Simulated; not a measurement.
Input and command of a calculation (plane waves; scalar-relativistic PAW potentials unless the input names others):

```yaml
crystal:
  lattice:
    - [0.0, 3.0190834264, 3.0190834264]
    - [3.0190834264, 0.0, 3.0190834264]
    - [3.0190834264, 3.0190834264, 0.0]
  atoms:
    - { symbol: Mn, position: [0.0, 0.0, 0.0], spin: 4.86 }
    - { symbol: Se, position: [0.75, 0.75, 0.75] }
basis:
  ecutwfc: 500
kpoints:
  mp_grid: { grid: [7, 7, 7] }
hamiltonian:
  xc: r2scan
scf:
  occupations: { method: gaussian, width: 0.02 }
output:
  forces: true
  eigenvalues: true
  stress: true
magnetization:
  spin_polarized: true
```

```bash
dft run input.yaml --threads 1 --pin off --max-ram 2560MiB --backend cpu --events-out ev --progress --plain --runs-dir out
```

Abridged log:
```
Pseudopotentials: kind: paw
Pseudopotential: Mn, paw, valence charge 15, recommended cutoff 500 eV (meta_gga)
Pseudopotential: Se, paw, valence charge 16, recommended cutoff 500 eV (meta_gga)
Functional definition: r2SCAN
Crystal: 2 atoms, lattice volume = 55.037 Å³
Basis set: ecut = 500 eV, 1411 PW (Γ), exchange–correlation on 128×128×128 points (64 copies of the dense FFT grid, shifted against one another)
Bands: 22, of which v1, the nominal top of the filled ones, is band 16 counted from 1 (15 counted from 0)
Symmetry: 24 space group operations
Space group: F-43m (ITA 216), of the structure as read, at distance tolerance 3.8e-5 Å
Magnetic group: BNS 216.74 (UNI 1576), of the structure as read, at distance tolerance 3.8e-5 Å
k-points: 20 of 343 (time reversal used)
Initial density: superposition of atomic densities (chi_scale 0.1, normalization cell, long waves kept (reshape's long-wave potential 0.00 eV rms))
Starting moments: Σ|m| = 4.86 μB on 1 of 2 sites
Initial wavefunctions: pseudopotential atomic-orbital guess
Functional: x = r2scan, c = r2scan; τ floored in thin density (d = 2e-4 eV/Å³)
SCF iter   1: F=—  HF=-9384.776464 eV  |F-HF|=—  |Δ(HF+E_count)|=         —  Δρ=6.34e-2 (↑6.34e-2 ↓4.11e-2) dr2=5.52e0  dr2_τ=8.65e-3  dr2_m=9.99e-2  M=5.000 μB ∫|m|=5.006 μB  β_m=1.00  ethr=3.10e-3  ⟨swp⟩=5.2  Hψ=3709  notcnv=0
Mixer restart at iter 1: flushing history
SCF iter   2: F=—  HF=-9383.727483 eV  |F-HF|=—  |Δ(HF+E_count)|=    1.05e0  Δρ=1.60e-2 (↑1.06e-2 ↓1.60e-2) dr2=2.31e-1  dr2_τ=1.28e-2  dr2_m=2.37e-2  M=5.000 μB ∫|m|=5.004 μB  β_m=1.00  ethr=3.10e-3  ⟨swp⟩=3.0  Hψ=2200  notcnv=0  defer=65  κ⁻¹=1.0e0(r=1)
SCF iter   3: F=—  HF=-9383.832557 eV  |F-HF|=—  |Δ(HF+E_count)|=         —  Δρ=7.67e-3 (↑7.23e-3 ↓7.67e-3) dr2=8.17e-2  dr2_τ=7.12e-4  dr2_m=4.84e-4  M=5.000 μB ∫|m|=5.003 μB  β_m=1.00  ethr=7.45e-4  ⟨swp⟩=2.0  Hψ=1292  notcnv=0  defer=65
Mixer restart at iter 3: flushing history
SCF iter   4: F=—  HF=-9383.836115 eV  |F-HF|=—  |Δ(HF+E_count)|=   3.56e-3  Δρ=5.19e-3 (↑5.07e-3 ↓5.19e-3) dr2=3.88e-2  dr2_τ=3.43e-4  dr2_m=2.70e-5  M=5.000 μB ∫|m|=5.003 μB  β_m=1.00  ethr=2.64e-4  ⟨swp⟩=2.0  Hψ=1147  notcnv=0  defer=65  κ⁻¹=1.0e0(r=1)
SCF iter   5: F=—  HF=-9383.841549 eV  |F-HF|=—  |Δ(HF+E_count)|=   5.43e-3  Δρ=5.58e-4 (↑4.98e-4 ↓5.58e-4) dr2=3.39e-4  dr2_τ=6.73e-6  dr2_m=1.45e-5  M=5.000 μB ∫|m|=5.002 μB  β_m=1.00  ethr=1.25e-4  ⟨swp⟩=2.1  Hψ=1314  notcnv=0  defer=65  κ⁻¹=5.9e-3(r=2)
SCF iter   6: F=—  HF=-9383.841853 eV  |F-HF|=—  |Δ(HF+E_count)|=   3.04e-4  Δρ=2.92e-4 (↑2.92e-4 ↓2.74e-4) dr2=9.57e-5  dr2_τ=9.83e-7  dr2_m=6.75e-7  M=5.000 μB ∫|m|=5.002 μB  β_m=1.00  ethr=1.10e-6  ⟨swp⟩=2.0  Hψ=1607  notcnv=0  defer=65  κ⁻¹=1.3e-3(r=3)
SCF iter   7: F=—  HF=-9383.841904 eV  |F-HF|=—  |Δ(HF+E_count)|=   5.06e-5  Δρ=1.65e-4 (↑1.52e-4 ↓1.65e-4) dr2=2.42e-5  dr2_τ=3.91e-7  dr2_m=9.92e-8  M=5.000 μB ∫|m|=5.002 μB  β_m=1.00  ethr=3.09e-7  ⟨swp⟩=1.5  Hψ=1133  notcnv=0  defer=65  κ⁻¹=4.2e-4(r=4)
SCF iter   8: F=—  HF=-9383.841941 eV  |F-HF|=—  |Δ(HF+E_count)|=   3.77e-5  Δρ=5.19e-5 (↑5.19e-5 ↓4.58e-5) dr2=1.48e-6  dr2_τ=2.95e-8  dr2_m=3.36e-8  M=5.000 μB ∫|m|=5.002 μB  β_m=1.00  ethr=7.79e-8  ⟨swp⟩=2.1  Hψ=1362  notcnv=0  defer=65  κ⁻¹=1.6e-5(r=5)
SCF iter   9: F=—  HF=-9383.841945 eV  |F-HF|=—  |Δ(HF+E_count)|=   3.84e-6  Δρ=2.22e-5 (↑2.08e-5 ↓2.22e-5) dr2=3.62e-7  dr2_τ=7.79e-9  dr2_m=2.03e-9  M=5.000 μB ∫|m|=5.002 μB  β_m=1.00  ethr=4.76e-9  ⟨swp⟩=2.4  Hψ=1473  notcnv=0  defer=65  κ⁻¹=3.0e-6(r=6)
SCF iter  10: F=—  HF=-9383.841946 eV  |F-HF|=—  |Δ(HF+E_count)|=   1.10e-6  Δρ=4.71e-6 (↑3.70e-6 ↓4.71e-6) dr2=2.70e-8  dr2_τ=1.67e-9  dr2_m=1.38e-9  M=5.000 μB ∫|m|=5.002 μB  β_m=1.00  ethr=1.17e-9  ⟨swp⟩=2.3  Hψ=1404  notcnv=0  defer=65  κ⁻¹=5.1e-7(r=7)
SCF iter  11: F=-9383.841946 eV  HF=-9383.841946 eV  |F-HF|=1.10e-9  |Δ(HF+E_count)|=   1.74e-8  Δρ=1.33e-6 (↑1.33e-6 ↓9.73e-7) dr2=1.51e-9  dr2_τ=4.30e-11  dr2_m=7.77e-11  M=5.000 μB ∫|m|=5.002 μB  ethr=8.71e-11  ⟨swp⟩=4.0  Hψ=3400  notcnv=0
SCF 1 converged in 11 iterations: F = -9383.841946 eV  dr2 = 1.51e-9
this state was not tested for a lower state beside it, because the mixer in use, unlike msr1, does not test its closes by its own steps (another_mixer; see scf.mixing.algorithm and scf.lower_state_search)
SCF converged after 11 iterations
Magnetization: 5.0000 μB (18.0000 up, 13.0000 down)
Absolute magnetization: 5.0002 μB (∫|ρ↑−ρ↓|, with the PAW one-centre terms)
Spin contamination: 0.0173 ħ² per cell (⟨S²⟩ above its minimum at these occupations)
Per-site moments (μB) at R_I (Å): [(4.46986385, 1.07852371), (0.05815755, 1.07852371)]
Free energy (F): -9383.841946 eV
Harris-Foulkes:  -9383.841946 eV  (|F-HF|=1.10e-9)
Internal energy: -9383.841946 eV  (E = F + TS)
E sigma→0 (E₀):  -9383.841946 eV
Fermi energy:    6.980440 eV
--- Forces (eV/Å), atoms counted from 1 ---
  atom   1  Mn     0.00000000     0.00000000     0.00000000
  atom   2  Se     0.00000000     0.00000000     0.00000000
--- Stress (GPa, compression-positive) ---
       -2.836661       0.000000       0.000000
        0.000000      -2.836661       0.000000
        0.000000       0.000000      -2.836661
  P = ⅓ Tr σ = -2.8367 GPa (-28.367 kbar)
```

Apart from outputs and empty bands, the input differs from a reference run on usual settings in kpoints.mp_grid.grid: [10, 10, 10] → [7, 7, 7]. The reference, at the same geometry (not necessarily relaxed), gave pressure -2.84 GPa, largest force 0.000 eV/Å, gap on the mesh 0.82 eV. This run converged in 11 SCF iterations (reference: 11) with an energy at zero smearing 0.27 meV/atom above the reference's, pressure -2.84 GPa, largest force 0.000 eV/Å, gap on the mesh 0.82 eV. Its k mesh is looser than usual, yet energy, pressure and forces hardly moved.

Moments start parallel, and another magnetic order may lie lower. No Hubbard U is used, which oxides and halides of open 3d shells often need for their gap.

Time: 33 s on 1 thread of Intel(R) Xeon(R) Processor @ 2.50GHz (Skylake/Cascade Lake) (shared host), peak memory 0.53 GiB.